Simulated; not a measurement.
**AgAu: equation of state with r2SCAN**

The system is AgAu.

```xyz
2
Lattice="1.4576 0.8415 4.7306 -1.4576 0.8415 4.7306 0.0000 -1.6831 4.7306" Properties=species:S:1:pos:R:3 pbc="T T T"
Au    0.0000    0.0000    7.0960
Ag    0.0000    0.0000    0.0000
```

The cell comes from a database or a generator and needn't be the stable form of this composition.

```
Program             : unnamed code
Task                : equation of state
Functional          : r2SCAN
Potentials or basis : built-in PAW
Cutoff              : 500 eV
Density cutoff      : 2000 eV
k mesh              : 11 × 11 × 11
Occupations         : fermi-dirac, width 0.05 eV
Spin                : no spin polarisation
```

- Equilibrium volume: 17.37 Å³/atom
- Bulk modulus at fixed shape and positions: 128 GPa
- Pressure derivative of the bulk modulus: 5.8

Energy against volume, from the lowest point:
```tsv
volume (Å³/atom)	energy (meV/atom)
16.364	26.74
16.712	10.89
17.060	2.29
17.408	0.00
17.756	3.24
18.104	11.29
18.453	23.52
```

All runs of the series together: 79 s on 2 threads of AMD EPYC 7R43 64-Core Processor (Zen 3), with other jobs on the host.

Caveat: the cell was scaled at fixed shape and fractional positions, which overstates the stiffness of a crystal with free parameters, most of all of layers and chains; the PAW data sets were made with another functional, which shifts forces and pressure a little. The run has no spin-orbit coupling, so splittings on Au are missing.
